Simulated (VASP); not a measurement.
# MgO2 (Pa-3) in VASP: a series of runs, part 3 of 3

VASP 6.6.1. The steps go on from the part before.

## 5. Band structure, revTPSS

INCAR reads:

```
PREC = Accurate ; ENCUT = 520
EDIFF = 1E-6 ; ISMEAR = -1
SIGMA = 0.05 ; LREAL = False
LASPH = True ; NELM = 60
ALGO = Normal ; ISIF = 2
LWAVE = False ; LCHARG = False
METAGGA = RTPSS ; LMIXTAU = True
```

KPOINTS reads:

```
Automatic mesh
0
Gamma
  6 6 6
```

POSCAR reads:

```
MgO2
1.0
    4.8286124700      0.0000000000      0.0000000000
    0.0000000000      4.8286124700      0.0000000000
    0.0000000000      0.0000000000      4.8286124700
Mg O
4 8
Direct
    0.0000000000      0.0000000000      0.0000000000
    0.5000000000      0.0000000000      0.5000000000
    0.5000000000      0.5000000000      0.0000000000
    0.0000000000      0.5000000000      0.5000000000
    0.5894244400      0.9105755600      0.0894244400
    0.9105755600      0.0894244400      0.5894244400
    0.0894244400      0.5894244400      0.9105755600
    0.4105755600      0.4105755600      0.4105755600
    0.5894244400      0.5894244400      0.5894244400
    0.9105755600      0.4105755600      0.0894244400
    0.0894244400      0.9105755600      0.4105755600
    0.4105755600      0.0894244400      0.9105755600
```

KPOINTS_OPT reads:

```
path GXMGRX,MR
20
line-mode
reciprocal
 0.0000000000  0.0000000000  0.0000000000  G
 0.0000000000  0.5000000000  0.0000000000  X

 0.0000000000  0.5000000000  0.0000000000  X
 0.5000000000  0.5000000000  0.0000000000  M

 0.5000000000  0.5000000000  0.0000000000  M
 0.0000000000  0.0000000000  0.0000000000  G

 0.0000000000  0.0000000000  0.0000000000  G
 0.5000000000  0.5000000000  0.5000000000  R

 0.5000000000  0.5000000000  0.5000000000  R
 0.0000000000  0.5000000000  0.0000000000  X

 0.5000000000  0.5000000000  0.0000000000  M
 0.5000000000  0.5000000000  0.5000000000  R
```

Potentials or basis: VASP PAW PBE potentials, release 64 (Mg, O).

Launch:

```bash
$ cat potpaw_PBE.64/Mg/POTCAR potpaw_PBE.64/O/POTCAR > POTCAR
$ mpirun -np 1 vasp_std > vasp.out
```

OUTCAR:

```text
PREC = Accurate
   ENCUT = 520
   EDIFF = 1E-6
   ISMEAR = -1
   LREAL = False
   LASPH = True
   NELM = 60
   ISIF = 2
   METAGGA = RTPSS

 ion  position               nearest neighbor table
   1  0.000  0.000  0.000-   5 2.07   6 2.07   7 2.07  10 2.07  11 2.07  12 2.07   2 3.41   3 3.41
                             4 3.41   2 3.41   4 3.41   3 3.41   4 3.41   4 3.41   2 3.41   3 3.41
   2  0.500  0.000  0.500-   5 2.07   6 2.07   8 2.07   9 2.07  11 2.07  12 2.07   1 3.41   3 3.41
                             4 3.41   1 3.41   3 3.41   3 3.41   4 3.41   3 3.41   1 3.41   4 3.41
   3  0.500  0.500  0.000-   5 2.07   7 2.07   8 2.07   9 2.07  10 2.07  12 2.07   1 3.41   2 3.41
                             4 3.41   2 3.41   4 3.41   1 3.41   2 3.41   2 3.41   1 3.41   4 3.41
   4  0.000  0.500  0.500-   6 2.07   7 2.07   8 2.07   9 2.07  10 2.07  11 2.07   1 3.41   2 3.41
                             3 3.41   1 3.41   3 3.41   1 3.41   2 3.41   1 3.41   2 3.41   3 3.41
   5  0.589  0.911  0.089-  12 1.50   2 2.07   3 2.07   1 2.07
   6  0.911  0.089  0.589-  11 1.50   2 2.07   4 2.07   1 2.07
   7  0.089  0.589  0.911-  10 1.50   3 2.07   4 2.07   1 2.07
   8  0.411  0.411  0.411-   9 1.50   3 2.07   4 2.07   2 2.07
   9  0.589  0.589  0.589-   8 1.50   3 2.07   4 2.07   2 2.07
  10  0.911  0.411  0.089-   7 1.50   3 2.07   4 2.07   1 2.07
  11  0.089  0.911  0.411-   6 1.50   2 2.07   4 2.07   1 2.07
  12  0.411  0.089  0.911-   5 1.50   2 2.07   3 2.07   1 2.07

  LATTYP: Found a simple cubic cell.
 ALAT       =     4.8286124700

  Lattice vectors:

 A1 = (   4.8286124700,   0.0000000000,   0.0000000000)
 A2 = (   0.0000000000,   4.8286124700,   0.0000000000)
 A3 = (   0.0000000000,   0.0000000000,   4.8286124700)

Analysis of symmetry for initial positions (statically):
=====================================================================
 Subroutine PRICEL returns:
 Original cell was already a primitive cell.

 Routine SETGRP: Setting up the symmetry group for a
 simple cubic supercell.

 Subroutine GETGRP returns: Found 24 space group operations
 (whereof  6 operations were pure point group operations)
 out of a pool of 48 trial point group operations.

The static configuration has the point symmetry S_6 .
[... 170 lines left out ...]

 number of electron      56.0000107 magnetization

 Free energy of the ion-electron system (eV)
  ---------------------------------------------------
  ext. energy  EPLUGINS =         0.00000000
  ---------------------------------------------------
  free energy    TOTEN  =       -84.80270036 eV

  energy without entropy =      -84.80270036  energy(sigma->0) =      -84.80270036

 E-fermi :   3.8920     XC(G=0): -11.1692

 val. band max:        2.7535146925   @ k =   0.0000   0.0000   0.0000
 cond. band min:       7.0360431171   @ k =   0.3333   0.1667   0.1667
 fundamental gap:      4.2825284246
 Fermi energy:         3.8919773975

 k-point     1 :       0.0000    0.0000    0.0000
  band No.  band energies     occupation
      1     -18.8852      2.00000
      2     -18.0537      2.00000
      3     -18.0537      2.00000
      4     -18.0537      2.00000
      5     -12.6132      2.00000
      6     -12.6132      2.00000
[... 901 lines left out ...]
     34      12.4495      0.00000
     35      12.4495      0.00000

------------------------ aborting loop because EDIFF is reached ----------------------------------------

  FORCE on cell =-STRESS in cart. coord.  units (eV):
  Direction    XX          YY          ZZ          XY          YZ          ZX
  --------------------------------------------------------------------------------------
  -------------------------------------------------------------------------------------
  Total        2.2407372      2.2407372      2.2407372     -0.0000000     -0.0000000     -0.0000000
  in kB       31.8885261     31.8885261     31.8885261     -0.0000000     -0.0000000     -0.0000000
  external PRESSURE =      31.8885261 kB  Pullay stress =       0.0000000 kB

 VOLUME and BASIS-vectors are now :
 -----------------------------------------------------------------------------
  energy-cutoff  :      520.00
  volume of cell :      112.58
      direct lattice vectors                 reciprocal lattice vectors
     4.828612470  0.000000000  0.000000000     0.207098831  0.000000000  0.000000000
     0.000000000  4.828612470  0.000000000     0.000000000  0.207098831  0.000000000
     0.000000000  0.000000000  4.828612470     0.000000000  0.000000000  0.207098831

 POSITION                                       TOTAL-FORCE (eV/Angst)
 -----------------------------------------------------------------------------------
      0.00000      0.00000      0.00000         0.000000      0.000000     -0.000000
      2.41431      0.00000      2.41431         0.000000      0.000000     -0.000000
      2.41431      2.41431      0.00000         0.000000      0.000000     -0.000000
      0.00000      2.41431      2.41431         0.000000      0.000000     -0.000000
      2.84610      4.39682      0.43180         0.215559     -0.215559      0.215559
      4.39682      0.43180      2.84610        -0.215559      0.215559      0.215559
      0.43180      2.84610      4.39682         0.215559      0.215559     -0.215559
      1.98251      1.98251      1.98251        -0.215559     -0.215559     -0.215559
      2.84610      2.84610      2.84610         0.215559      0.215559      0.215559
      4.39682      1.98251      0.43180        -0.215559     -0.215559      0.215559
      0.43180      4.39682      1.98251         0.215559     -0.215559     -0.215559
      1.98251      0.43180      4.39682        -0.215559      0.215559     -0.215559
 -----------------------------------------------------------------------------------
    total drift:                                0.000000      0.000000      0.000000

  FREE ENERGIE OF THE ION-ELECTRON SYSTEM (eV)
  ---------------------------------------------------
  free  energy   TOTEN  =       -84.8027003601 eV

  energy  without entropy=      -84.8027003601  energy(sigma->0) =      -84.80270036
```

stdout:

```text
POSCAR found type information on POSCAR MgO
 POSCAR found :  2 types and      12 ions
 scaLAPACK will be used
 -----------------------------------------------------------------------------
|                                                                             |
|                                                                             |
|     You enforced a specific xc type in the INCAR file but a different       |
|     I HOPE YOU KNOW WHAT YOU ARE DOING!                                     |
|                                                                             |
 -----------------------------------------------------------------------------

 LDA part: xc-table for (None), standard interpolation
 POSCAR, INCAR and KPOINTS ok, starting setup
 FFT: planning ... GRIDC
 FFT: planning ... GRID_SOFT
 FFT: planning ... GRID
 WAVECAR not read
 entering main loop
 Start KPOINTS_OPT (optional k-point list driver)
k-point batch [1-24\120]
k-point batch [25-48\120]
k-point batch [49-72\120]
k-point batch [73-96\120]
k-point batch [97-120\120]
```

It took 11 min on 1 thread of Intel Xeon Platinum 8488C (Sapphire Rapids), shared host; peak memory 0.28 GiB.

Results:

```
Free energy             : -84.8027 eV
Pressure                : 3.2 GPa
Largest force           : 0.373 eV/Å
Band gap on the k mesh  : 4.28 eV, indirect (least direct gap 4.41 eV)
Band gap along the path : 4.26 eV, indirect (least direct gap 4.39 eV)
```

Forces in eV/Å, atoms in the order of the input:
```
Mg   0.000  0.000  0.000
Mg   0.000  0.000  0.000
Mg   0.000  0.000  0.000
Mg   0.000  0.000  0.000
O    0.216 -0.216  0.216
O   -0.216  0.216  0.216
O    0.216  0.216 -0.216
O   -0.216 -0.216 -0.216
O    0.216  0.216  0.216
O   -0.216 -0.216  0.216
O    0.216 -0.216 -0.216
O   -0.216  0.216 -0.216
```

Levels at the corners of the path, in eV from the valence-band top:
| point | band 25 | band 26 | band 27 | band 28 | band 29 | band 30 | band 31 | band 32 |
| --- | --- | --- | --- | --- | --- | --- | --- | --- |
| Γ | -0.51 | -0.51 | 0.00 | 0.00 | 5.00 | 5.00 | 5.00 | 5.03 |
| X | -0.73 | -0.73 | -0.12 | -0.12 | 4.35 | 4.35 | 4.86 | 4.86 |
| X | -0.73 | -0.73 | -0.12 | -0.12 | 4.35 | 4.35 | 4.86 | 4.86 |
| M | -0.50 | -0.50 | -0.50 | -0.50 | 4.60 | 4.60 | 4.60 | 4.60 |
| M | -0.50 | -0.50 | -0.50 | -0.50 | 4.60 | 4.60 | 4.60 | 4.60 |
| Γ | -0.51 | -0.51 | 0.00 | 0.00 | 5.00 | 5.00 | 5.00 | 5.03 |
| Γ | -0.51 | -0.51 | 0.00 | 0.00 | 5.00 | 5.00 | 5.00 | 5.03 |
| R | -0.57 | -0.57 | -0.57 | -0.57 | 4.93 | 4.93 | 4.93 | 4.93 |
| R | -0.57 | -0.57 | -0.57 | -0.57 | 4.93 | 4.93 | 4.93 | 4.93 |
| X | -0.73 | -0.73 | -0.12 | -0.12 | 4.35 | 4.35 | 4.86 | 4.86 |
| M | -0.50 | -0.50 | -0.50 | -0.50 | 4.60 | 4.60 | 4.60 | 4.60 |
| R | -0.57 | -0.57 | -0.57 | -0.57 | 4.93 | 4.93 | 4.93 | 4.93 |

Caveat: the PAW data sets were made with another functional, which shifts forces and pressure a little.

## 6. Band structure, MS2

INCAR reads:

```
ALGO = Normal
EDIFF = 1E-6
ENCUT = 520
ISIF = 2
ISMEAR = -1
LASPH = True
LCHARG = False
LMIXTAU = True
LREAL = False
LWAVE = False
METAGGA = MS2
NBANDS = 40
NELM = 60
PREC = Accurate
SIGMA = 0.05
```

KPOINTS reads:

```
k-points
0
Gamma
  6 6 6
```

POSCAR is that of step 5.

KPOINTS_OPT, as its differences from that of step 5:

```diff
@@ -1,3 +1,3 @@
 path GXMGRX,MR
-20
+15
 line-mode
```

Potentials or basis: VASP PAW PBE potentials, release 64 (Mg, O).

Launch:

```bash
$ cat potpaw_PBE.64/Mg/POTCAR potpaw_PBE.64/O/POTCAR > POTCAR
$ mpirun -np 1 vasp_std > vasp.out
```

Wall time 12 min (1 thread of Intel Xeon Platinum 8488C (Sapphire Rapids), shared host); peak memory 0.28 GiB.

Results (log left out):

```yaml
Free_energy: -99.6763 eV
Pressure: 1.8 GPa
Largest_force: 0.736 eV/Å
Band_gap_on_the_k_mesh: 4.79 eV, indirect (least direct gap 4.91 eV)
Band_gap_along_the_path: 4.77 eV, indirect (least direct gap 4.89 eV)
```

Forces in eV/Å, atoms in the order of the input:
```
Mg   0.000  0.000  0.000
Mg   0.000  0.000  0.000
Mg   0.000  0.000  0.000
Mg   0.000  0.000  0.000
O    0.425 -0.425  0.425
O   -0.425  0.425  0.425
O    0.425  0.425 -0.425
O   -0.425 -0.425 -0.425
O    0.425  0.425  0.425
O   -0.425 -0.425  0.425
O    0.425 -0.425 -0.425
O   -0.425  0.425 -0.425
```

Levels at the corners of the path, in eV from the valence-band top:
| point | band 26 | band 27 | band 28 | band 29 | band 30 | band 31 |
| --- | --- | --- | --- | --- | --- | --- |
| Γ | -0.48 | 0.00 | 0.00 | 5.51 | 5.51 | 5.51 |
| X | -0.70 | -0.12 | -0.12 | 4.85 | 4.85 | 5.38 |
| X | -0.70 | -0.12 | -0.12 | 4.85 | 4.85 | 5.38 |
| M | -0.48 | -0.48 | -0.48 | 5.11 | 5.11 | 5.11 |
| M | -0.48 | -0.48 | -0.48 | 5.11 | 5.11 | 5.11 |
| Γ | -0.48 | 0.00 | 0.00 | 5.51 | 5.51 | 5.51 |
| Γ | -0.48 | 0.00 | 0.00 | 5.51 | 5.51 | 5.51 |
| R | -0.55 | -0.55 | -0.55 | 5.46 | 5.46 | 5.46 |
| R | -0.55 | -0.55 | -0.55 | 5.46 | 5.46 | 5.46 |
| X | -0.70 | -0.12 | -0.12 | 4.85 | 4.85 | 5.38 |
| M | -0.48 | -0.48 | -0.48 | 5.11 | 5.11 | 5.11 |
| R | -0.55 | -0.55 | -0.55 | 5.46 | 5.46 | 5.46 |

Caveat: the PAW data sets were made with another functional, which shifts forces and pressure a little.

## 7. Summary

```tsv
level	potentials or basis	cutoff (eV)	gap on the mesh (eV)	pressure (GPa)	largest force (eV/Å)
PBE	VASP PAW PBE potentials, release 64 (Mg_sv_GW, O_GW)	600	3.96	5.1	0.03
PBE	VASP PAW PBE potentials, release 64 (Mg_GW, O_GW)	550	3.96	-	-
LAK	VASP PAW PBE potentials, release 64 (Mg, O)	520	4.88	1.5	0.23
revTPSS	VASP PAW PBE potentials, release 64 (Mg, O)	520	4.28	3.2	0.37
MS2	VASP PAW PBE potentials, release 64 (Mg, O)	520	4.79	1.8	0.74
```

Alike in all rows: task band structure; no spin polarisation; cell as given; k mesh 6 × 6 × 6; smearing fermi-dirac 0.05 eV.

Caveats: the PAW data sets were made with another functional, which shifts forces and pressure a little (some runs).

Total energies depend on the potentials used, so only differences within one code and one set of settings carry meaning.
